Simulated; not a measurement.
# Ti (Fm-3m): further runs

The runs below take Ti through relaxation of cell and atoms, with PBEsol+D4, RPBE+D3(BJ).

Everything below comes from runs of the program. Logs are shortened: lines on timing, memory, paths and dates and some standing lists are left out, and cuts for length are marked.

## Step 1: The structure

It takes space group Fm-3m (No. 225, cubic). Conventional cell: a = 4.060 Å, b = 4.060 Å, c = 4.060 Å, α = 90.00°, β = 90.00°, γ = 90.00°. Around Ti (site symmetry m-3m) lie 12 Ti at 2.87 Å.

This isn't the form of Ti at room conditions, which is hcp.

## Step 2: Relaxation of cell and atoms, PBEsol+D4

input.yaml

```yaml
crystal:
  lattice:
    - [0.0, 2.03, 2.03]
    - [2.03, 0.0, 2.03]
    - [2.03, 2.03, 0.0]
  atoms:
    - { symbol: Ti, position: [0.0, 0.0, 0.0] }
hamiltonian:
  xc: pbesol
  pseudopotentials: { kind: paw }
  dispersion: d4
kpoints:
  mp_grid: { grid: [11, 11, 11] }
scf:
  occupations: { method: fermi_dirac, width: 0.05 }
output:
  forces: true
  stress: true
  eigenvalues: true
relax:
  f_tol: 0.01
  max_steps: 40
  cell: { stress_tol: 0.05 }
```

Potentials or basis: built-in PAW.

Command:

```console
$ dft run input.yaml --threads 2 --pin off --max-ram 5632MiB --backend cpu --events-out ev --progress --plain --runs-dir out
```

Output:

```text
Warning: RAYON_NUM_THREADS=2 ignored (pool sized by the plan → 2); use --threads N
Engine: dft, aarch64-unknown-linux-gnu
Pseudopotentials: kind: paw
Pseudopotential: Ti, paw, valence charge 12, recommended cutoff 420 eV (normal), Ti.paw
Functional definition: PBEsol
  exchange = pbesol_x
  correlation = pbesol_c
Crystal: 1 atoms, lattice volume = 16.731 Å³
Basis set: ecut = 420 eV, 331 PW (Γ), exchange–correlation on 40×40×40 points (8 copies of the dense FFT grid, shifted against one another)
Bands: 10, of which v1, the nominal top of the filled ones, is band 6 counted from 1 (5 counted from 0)
Symmetry: 48 space group operations
Space group: Fm-3m (ITA 225), of the structure as read, at distance tolerance 2.6e-5 Å
k-points: 56 of 1331
Non-local potential: Ti, projectors of the file, l = 0: 3, l = 1: 2, l = 2: 3, l = 3: 1
PAW form: soft (Blöchl's): semilocal exchange-correlation on the pseudo side does not see the compensation charge
PAW frozen core: Ti, regenerated for the run's functional, and the local potential with it (the file was generated under x = pbe(κ = 0.804, μ = 0.2195149727645171), c = pbe(β = 0.06672455060314922))
PAW one-centre angular grid: Ti, 590 points (default); XC on 64 Gauss nodes
Initial density: superposition of atomic densities (neutral atoms: chi_scale 0, normalization atom), corrected by the library's trained network
Initial wavefunctions: pseudopotential atomic-orbital guess
Functional: x = pbesol(κ = 0.804, μ = 0.12345679012345678), c = pbesol(β = 0.046)
SCF iter   1: F=—  HF=-2473.973713 eV  |F-HF|=—  |Δ(HF+E_count)|=         —  Δρ=6.25e-3  dr2=4.54e-3  ethr=1.77e-3  ⟨swp⟩=4.4  Hψ=2925  notcnv=0
preconditioner: auto → none  [metal: Δε(μ)=0.054 eV  Ē_g=4.328 eV  σ=0.050 eV  W_gap=0.26  n_scr=0 (ndim 8)  ℏωp=18.2 eV  f_vac=0.000  D(μ)=1.33/eV (n_scr^D=14)]
SCF iter   2: F=—  HF=-2473.972230 eV  |F-HF|=—  |Δ(HF+E_count)|=   1.48e-3  Δρ=1.90e-3  dr2=3.92e-4  ethr=3.79e-5  ⟨swp⟩=3.0  Hψ=1552  notcnv=0
SCF iter   3: F=—  HF=-2473.972143 eV  |F-HF|=—  |Δ(HF+E_count)|=   8.69e-5  Δρ=9.46e-4  dr2=4.04e-5  ethr=3.27e-6  ⟨swp⟩=2.9  Hψ=919  notcnv=0
SCF iter   4: F=—  HF=-2473.972165 eV  |F-HF|=—  |Δ(HF+E_count)|=   2.20e-5  Δρ=7.70e-5  dr2=3.05e-7  ethr=3.37e-7  ⟨swp⟩=1.0  Hψ=560  notcnv=0
iter 5 did not close the SCF: its close was put off for the readings that it lacked (scf_convergence_deferred on its scf_iter line)
SCF iter   5: F=-2473.972165 eV  HF=-2473.972165 eV  |F-HF|=2.69e-10  |Δ(HF+E_count)|=   1.33e-7  Δρ=4.25e-6  dr2=1.22e-9  ethr=2.54e-9  ⟨swp⟩=1.9  Hψ=644  notcnv=0
SCF iter   6: F=-2473.972165 eV  HF=-2473.972165 eV  |F-HF|=9.09e-13  |Δ(HF+E_count)|=  4.12e-10  Δρ=2.75e-7  dr2=2.86e-12  ethr=1.02e-11  ⟨swp⟩=1.0  Hψ=1664  notcnv=0
SCF 1 converged in 6 iterations: F = -2473.972165 eV  dr2 = 2.86e-12
relax step   1: F+E_penalty+E_count = -2473.97216499 eV  Δ(F+E_penalty+E_count) = +0.000e0 eV  max|allowed force component| = 0.000e0 eV/Å  Δτ_max = 0.0000 Å  P = -1.662 GPa  Ω = 16.731 Å³  (6 SCF iters, dr2 threshold 1.00e-7 eV, accepted)
Crystal: 1 atoms, lattice volume = 16.309 Å³
Initial density: handed on by an earlier stage of this run
Initial wavefunctions: those handed on with the density
iter 1 solved again at ethr=6.76e-7 eV; its pass at ethr=3.10e-3 eV (dr2=8.11e-5 eV) is discarded
SCF iter   1: F=—  HF=-2473.972750 eV  |F-HF|=—  |Δ(HF+E_count)|=         —  Δρ=7.19e-4  dr2=8.00e-5  ethr=6.76e-7  ⟨swp⟩=1.9  Hψ=3796  notcnv=0
preconditioner: auto → none  [metal: Δε(μ)=0.078 eV  Ē_g=4.411 eV  σ=0.050 eV  W_gap=0.36  n_scr=0 (ndim 8)  ℏωp=18.4 eV  f_vac=0.000  D(μ)=1.11/eV (n_scr^D=14)]
SCF iter   2: F=—  HF=-2473.972765 eV  |F-HF|=—  |Δ(HF+E_count)|=   1.54e-5  Δρ=3.87e-4  dr2=1.16e-5  ethr=6.66e-7  ⟨swp⟩=2.7  Hψ=908  notcnv=0
SCF iter   3: F=—  HF=-2473.972774 eV  |F-HF|=—  |Δ(HF+E_count)|=   8.82e-6  Δρ=1.26e-4  dr2=8.78e-7  ethr=9.63e-8  ⟨swp⟩=2.1  Hψ=803  notcnv=0
SCF iter   4: F=—  HF=-2473.972779 eV  |F-HF|=—  |Δ(HF+E_count)|=   4.96e-6  Δρ=2.65e-5  dr2=4.39e-8  ethr=8.33e-10  ⟨swp⟩=5.0  Hψ=2454  notcnv=0
SCF iter   5: F=-2473.972779 eV  HF=-2473.972779 eV  |F-HF|=1.25e-9  |Δ(HF+E_count)|=   1.76e-7  Δρ=2.51e-6  dr2=4.11e-10  ethr=3.66e-10  ⟨swp⟩=4.2  Hψ=2353  notcnv=0
SCF 2 converged in 5 iterations: F = -2473.972779 eV  dr2 = 4.11e-10
relax step   2: F+E_penalty+E_count = -2473.97277921 eV  Δ(F+E_penalty+E_count) = -6.142e-4 eV  max|allowed force component| = 0.000e0 eV/Å  Δτ_max = 0.0000 Å  P = +1.274 GPa  Ω = 16.309 Å³  energy of the carried Pulay correction = +2.817e-5 eV  (5 SCF iters, dr2 threshold 1.00e-7 eV, accepted)
Crystal: 1 atoms, lattice volume = 16.489 Å³
iter 1 solved again at ethr=9.14e-8 eV; its pass at ethr=3.10e-3 eV (dr2=1.10e-5 eV) is discarded
SCF iter   1: F=—  HF=-2473.973460 eV  |F-HF|=—  |Δ(HF+E_count)|=         —  Δρ=3.10e-4  dr2=1.52e-5  ethr=9.14e-8  ⟨swp⟩=2.0  Hψ=3791  notcnv=0
preconditioner: auto → none  [metal: Δε(μ)=0.073 eV  Ē_g=4.356 eV  σ=0.050 eV  W_gap=0.34  n_scr=0 (ndim 8)  ℏωp=18.3 eV  f_vac=0.000  D(μ)=1.16/eV (n_scr^D=14)]
SCF iter   2: F=—  HF=-2473.973463 eV  |F-HF|=—  |Δ(HF+E_count)|=   3.23e-6  Δρ=1.70e-4  dr2=2.31e-6  ethr=9.14e-8  ⟨swp⟩=2.4  Hψ=857  notcnv=0
SCF iter   3: F=—  HF=-2473.973465 eV  |F-HF|=—  |Δ(HF+E_count)|=   1.58e-6  Δρ=5.51e-5  dr2=1.71e-7  ethr=1.92e-8  ⟨swp⟩=2.1  Hψ=813  notcnv=0
SCF iter   4: F=-2473.973466 eV  HF=-2473.973466 eV  |F-HF|=2.66e-8  |Δ(HF+E_count)|=   9.54e-7  Δρ=1.07e-5  dr2=7.67e-9  ethr=8.33e-10  ⟨swp⟩=4.9  Hψ=2434  notcnv=0
SCF 3 converged in 4 iterations: F = -2473.973466 eV  dr2 = 7.67e-9
relax step   3: F+E_penalty+E_count = -2473.97346555 eV  Δ(F+E_penalty+E_count) = -6.863e-4 eV  max|allowed force component| = 0.000e0 eV/Å  Δτ_max = 0.0000 Å  P = -0.024 GPa  Ω = 16.489 Å³  energy of the carried Pulay correction = +1.603e-5 eV  (4 SCF iters, dr2 threshold 1.00e-7 eV, accepted)
Initial wavefunctions: pseudopotential atomic-orbital guess (no wavefunctions were taken with the density)
iter 1 solved again at ethr=2.01e-8 eV; its pass at ethr=3.10e-3 eV (dr2=2.41e-6 eV) is discarded
SCF iter   1: F=—  HF=-2473.973452 eV  |F-HF|=—  |Δ(HF+E_count)|=         —  Δρ=1.02e-5  dr2=6.03e-9  ethr=2.01e-8  ⟨swp⟩=2.2  Hψ=4243  notcnv=0
preconditioner: auto → none  [metal: Δε(μ)=0.072 eV  Ē_g=4.358 eV  σ=0.050 eV  W_gap=0.34  n_scr=0 (ndim 8)  ℏωp=18.3 eV  f_vac=0.000  D(μ)=1.17/eV (n_scr^D=14)]
SCF iter   2: F=—  HF=-2473.973452 eV  |F-HF|=—  |Δ(HF+E_count)|=   3.13e-7  Δρ=4.61e-6  dr2=9.63e-10  ethr=5.02e-11  ⟨swp⟩=2.3  Hψ=810  notcnv=0
SCF iter   3: F=—  HF=-2473.973452 eV  |F-HF|=—  |Δ(HF+E_count)|=   6.74e-9  Δρ=1.99e-6  dr2=5.95e-10  ethr=8.03e-12  ⟨swp⟩=2.1  Hψ=897  notcnv=0
SCF iter   4: F=-2473.973452 eV  HF=-2473.973452 eV  |F-HF|=1.82e-12  |Δ(HF+E_count)|=  1.80e-10  Δρ=1.61e-7  dr2=1.07e-12  ethr=1.00e-12  ⟨swp⟩=3.5  Hψ=2358  notcnv=0
SCF 4 converged in 4 iterations: F = -2473.973452 eV  dr2 = 1.07e-12
relax step   4: F+E_penalty+E_count = -2473.97345161 eV  Δ(F+E_penalty+E_count) = +1.394e-5 eV  max|allowed force component| = 0.000e0 eV/Å  Δτ_max = 0.0000 Å  P = -0.024 GPa  Ω = 16.489 Å³  stress off target by 2.40e-2 GPa  SCF on the basis re-selected at this cell (its energy is not comparable with the rows above)  (4 SCF iters)
basis re-selected at this cell: Δ(F+E_penalty+E_count) = +1.394e-5 eV, ΔP = +0.000 GPa vs the last step (what re-selecting the basis moved, of the pressure what is left beyond the Pulay correction that the steps carried, after the strain that the cell walked since its last selection, with what the two solves' SCF thresholds leave and, on support functions, any second-order correction that the steps lacked; it is no measure of the basis error at this ecutwfc). This SCF's stress stands 2.40e-2 GPa from its target on what of the cell is left free (relax.cell.stress_tol is 5.00e-2 GPa) and its largest allowed force component is 0.00e0 eV/Å (relax.f_tol is 1.00e-2 eV/Å): within both
SCF converged after 4 iterations
Free energy (F): -2473.973452 eV
Harris-Foulkes:  -2473.973452 eV  (|F-HF|=1.82e-12)
Internal energy: -2473.962929 eV  (E = F + TS)
E sigma→0 (E₀):  -2473.968190 eV
Entropy (-TS):   -0.010523 eV (-10.523 meV/atom)
Fermi energy:    13.974945 eV
--- Per-component energies (eV) ---
  E_band       = -146.665778
  E_kinetic    = 273.649107
  E_local      = -784.868028  (includes V_loc(G=0)·N_el)
  E_nonlocal   = 9.590742
  E_hartree    = 323.913425
  E_xc         = -97.047932
  E_vxc        = -121.970943  (∫ρ·V_xc dr)
  E_paw        = -1022.721417  (= ΣΔE_a)
  E_vpaw       = -170.893588  (= ΣTr[D̂ρ^β])
  E_aug_tail   = 0.000107  (compensation charges beyond the density's cutoff)
  E_ewald      = -1176.494749
  E_disp       = -0.123567  (pairwise vdW)
  E_core_change = 0.139384  (= ΣΔE_core)
  E_smearing   = -0.010523  (= −TS)
  E_closure    = 0.000000  (closes the sum)
  Σ components = -2473.973452   (vs F -2473.973452, Δ=0.00e0)
--- Forces (eV/Å), atoms counted from 1 ---
  atom   1  Ti    -0.00000000    -0.00000000     0.00000000
  max |Σ_I F_I| component: 4.93e-32 eV/Å
--- Stress (GPa, compression-positive) ---
       -0.024024       0.000000      -0.000000
        0.000000      -0.024024       0.000000
       -0.000000       0.000000      -0.024024
  P = ⅓ Tr σ = -0.0240 GPa (-0.240 kbar)
--- Band table (eV; the first three rows and the last of 56) ---
  k-point 0: bands = ["-42.3580", "-18.2639", "-18.2639", "-18.2639", "7.7847", "14.8950", "14.8950", "14.8950", "16.6473", "16.6473"]
  k-point 1: bands = ["-42.3459", "-18.3307", "-18.2722", "-18.2722", "8.0634", "14.7214", "14.9947", "14.9947", "16.5839", "16.5839"]
  k-point 2: bands = ["-42.3131", "-18.5072", "-18.2941", "-18.2941", "8.8411", "14.3238", "15.1698", "15.1698", "16.5417", "16.5417"]
  k-point 55: bands = ["-42.1535", "-18.8095", "-18.7660", "-18.5398", "12.3538", "13.2815", "13.8481", "16.2779", "18.0191", "22.5503"]
--- Relaxed structure (3 steps of the walk, 3 accepted, 1 SCFs on fresh bases) ---
  F+E_penalty+E_count = -2473.97345161 eV   max|allowed force component| = 0.000e0 eV/Å   (the final SCF, on the basis selected at the relaxed cell)
  cell:  # Å, volume = 16.4893 Å³
    - [5.09537203289559e-34, 2.0201823981785454, 2.0201823981785454]
    - [2.0201823981785454, 2.6113781668589904e-34, 2.0201823981785454]
    - [2.0201823981785454, 2.0201823981785454, -7.006136545231436e-35]
  atoms:
    - { symbol: Ti, position: [0.0, 0.0, 0.0] }
```

It took 2.4 s on 2 threads of Arm Neoverse V1, shared host; peak memory 0.27 GiB.

Results:

```
Free energy                            : -2473.9735 eV
Relaxed volume                         : 16.49 Å³/atom
Relaxed cell                           : a = 2.857 Å, b = 2.857 Å, c = 2.857 Å, α = 60.00°, β = 60.00°, γ = 60.00°
Space group after relaxing (to 0.05 Å) : Fm-3m (No. 225)
Energy gained by relaxing              : 1.3 meV/atom
Ionic steps                            : 4
Pressure after relaxing                : 0.0 GPa
Band gap on the k mesh                 : none (metal or under the smearing width)
```

Step by step:
| step | energy change (eV) | largest force (eV/Å) | volume (Å³) |
| --- | --- | --- | --- |
| 1 | 0.0000 | 0.0000 | 16.73 |
| 2 | -0.0006 | 0.0000 | 16.31 |
| 3 | -0.0013 | 0.0000 | 16.49 |
| 4 | -0.0013 | 0.0000 | 16.49 |

Final structure:
```yaml
crystal:
  lattice:
    - [0.00000, 2.02018, 2.02018]
    - [2.02018, 0.00000, 2.02018]
    - [2.02018, 2.02018, 0.00000]
  atoms:
    - { symbol: Ti, position: [0.00000, 0.00000, 0.00000] }
```

Caveat: the plane-wave basis is chosen anew once the cell has moved, so the energies of steps on either side of that aren't comparable; pairwise dispersion overbinds metals, which lowers pressure and volume; the PAW data sets come from PBE, with cores solved anew for the run's functional, which leaves a small shift of forces and pressure.

## Step 3: Relaxation of cell and atoms, RPBE+D3(BJ)

Changes to input.yaml since step 2:

```diff
@@ -8,5 +8,5 @@
 hamiltonian:
-  xc: pbesol
+  xc: rpbe
   pseudopotentials: { kind: paw }
-  dispersion: d4
+  dispersion: d3bj
 kpoints:
```

Potentials or basis: built-in PAW.

Command:

```console
$ dft run input.yaml --threads 2 --pin off --max-ram 5632MiB --backend cpu --events-out ev --progress --plain --runs-dir out
```

Output:

```text
Warning: RAYON_NUM_THREADS=2 ignored (pool sized by the plan → 2); use --threads N
[... 3 set-up lines as earlier in the session ...]
Functional definition: RPBE
  parameter kappa = 0.804
  parameter beta = 0.06672455060314922
  exchange = rpbe_x(kappa = kappa, mu = beta*pi^2/3)
  correlation = pbe_c(beta = beta)
Crystal: 1 atoms, lattice volume = 16.731 Å³
Basis set: ecut = 420 eV, 331 PW (Γ), exchange–correlation on 40×40×40 points (8 copies of the dense FFT grid, shifted against one another)
Bands: 10, of which v1, the nominal top of the filled ones, is band 6 counted from 1 (5 counted from 0)
[... 2 set-up lines as earlier in the session ...]
k-points: 56 of 1331
[... 1 set-up line as earlier in the session ...]
[... 104 lines left out ...]
  E_aug_tail   = 0.000129  (compensation charges beyond the density's cutoff)
  E_ewald      = -1277.861638
  E_disp       = -4.839423  (pairwise vdW)
  E_core_change = -0.052270  (= ΣΔE_core)
  E_smearing   = -0.008748  (= −TS)
  E_closure    = 0.000000  (closes the sum)
  Σ components = -2508.110532   (vs F -2508.110532, Δ=0.00e0)
--- Forces (eV/Å), atoms counted from 1 ---
  atom   1  Ti    -0.00000000     0.00000000     0.00000000
  max |Σ_I F_I| component: 3.70e-32 eV/Å
--- Stress (GPa, compression-positive) ---
       -0.000862      -0.000000      -0.000000
       -0.000000      -0.000862      -0.000000
       -0.000000      -0.000000      -0.000862
  P = ⅓ Tr σ = -0.0009 GPa (-0.009 kbar)
--- Band table (eV; the first three rows and the last of 56) ---
  k-point 0: bands = ["-37.6335", "-12.8768", "-12.8768", "-12.8768", "12.2906", "19.7816", "19.7816", "19.7816", "22.2289", "22.2289"]
  k-point 1: bands = ["-37.6030", "-13.0200", "-12.8932", "-12.8932", "12.6444", "19.5433", "19.9176", "19.9176", "22.1312", "22.1312"]
  k-point 2: bands = ["-37.5206", "-13.3955", "-12.9369", "-12.9369", "13.5908", "19.0413", "20.1553", "20.1553", "22.0539", "22.0539"]
  k-point 55: bands = ["-37.1129", "-14.0126", "-13.9229", "-13.4483", "16.4772", "17.8865", "18.7026", "21.7023", "24.1155", "30.0493"]
--- Relaxed structure (6 steps of the walk, 6 accepted, 2 SCFs on fresh bases) ---
  F+E_penalty+E_count = -2508.11053246 eV   max|allowed force component| = 0.000e0 eV/Å   (the final SCF, on the basis selected at the relaxed cell)
  cell:  # Å, volume = 12.8683 Å³
    - [-1.902804410837701e-34, 1.859930616745665, 1.859930616745665]
    - [1.859930616745665, -7.873940677280714e-34, 1.859930616745665]
    - [1.859930616745665, 1.859930616745665, -7.786365387768575e-34]
  atoms:
    - { symbol: Ti, position: [0.0, 0.0, 0.0] }
```

Run time: 3.7 s. Hardware: 2 threads of Arm Neoverse V1, shared host; peak memory 0.27 GiB.

Results:

| Item | Value |
| --- | --- |
| Free energy | -2508.1105 eV |
| Relaxed volume | 12.87 Å³/atom |
| Relaxed cell | a = 2.630 Å, b = 2.630 Å, c = 2.630 Å, α = 60.00°, β = 60.00°, γ = 60.00° |
| Space group after relaxing (to 0.05 Å) | Fm-3m (No. 225) |
| Energy gained by relaxing | 451.8 meV/atom |
| Ionic steps | 8 |
| Pressure after relaxing | 0.0 GPa |
| Band gap on the k mesh | none (metal or under the smearing width) |

Step by step:
```
step  energy change (eV)  largest force (eV/Å)  volume (Å³)
   1              0.0000                0.0000        16.73
   2             -0.3665                0.0000        14.40
   3             -0.4451                0.0000        12.40
   4             -0.4539                0.0000        12.89
   5             -0.4539                0.0000        12.86
   6             -0.4518                0.0000        12.86
   7             -0.4518                0.0000        12.87
   8             -0.4518                0.0000        12.87
```

Final structure:
```
CELL_PARAMETERS angstrom
0.00000 1.85993 1.85993
1.85993 0.00000 1.85993
1.85993 1.85993 0.00000
ATOMIC_POSITIONS crystal
Ti 0.00000 0.00000 0.00000
```

Caveat: the volume moved by over 15 %; the plane-wave basis is chosen anew once the cell has moved, so the energies of steps on either side of that aren't comparable; the volume moved by -23 % from the deposited cell, more than functionals usually miss; pairwise dispersion overbinds metals, which lowers pressure and volume; the PAW data sets come from PBE, with cores solved anew for the run's functional, which leaves a small shift of forces and pressure.
